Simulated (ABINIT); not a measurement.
Here is an ABINIT 10.8.3 (patched build) calculation.

The input run.abi:

```
pp_dirpath "./"
pseudos "Cu.GGA_PBE-JTH.xml, Al.GGA_PBE-JTH.xml"

structure "poscar:POSCAR"
natom 5

ecut 26.0
pawecutdg 48.0

kptopt 1
ngkpt 8 8 6
nshiftk 1
shiftk 0.0 0.0 0.0

ixc 11

nband 29
occopt 3
tsmear 0.00183747

nstep 100
tolvrs 1.0e-9

iomode 3
prtwf 0
prtden 0
prteig 0
prtebands 0
enunit 2
```

Contents of POSCAR:

```
Al3Cu2
1.0
    4.0919516368      0.0000000000      0.0000000000
   -2.0459758184      3.5437340685      0.0000000000
    0.0000000000      0.0000000000      4.9927787000
Cu Al
2 3
Direct
    0.6666666667      0.3333333333      0.1604878700  Cu
    0.3333333333      0.6666666667      0.8395121300  Cu
    0.6666666667      0.3333333333      0.6500746500  Al
    0.3333333333      0.6666666667      0.3499253500  Al
    0.0000000000      0.0000000000      0.0000000000  Al
```

Potentials or basis: JTH PAW PBE v2.0.

Run with:

```bash
$ abinit run.abi > log 2>&1
```

(1) Predict the largest force.

(2) Predict the band gap on the k mesh.

(3) What does it give for the pressure?

## Answers

(1) 0.096 eV/Å.

(2) none (metal or under the smearing width).

(3) 3.7 GPa.

Time and hardware: the PBE single point behind this (5 atoms in its input) took 4.3 min (wall time) on one thread of Arm Neoverse V1. The host was shared, so the time is rough.
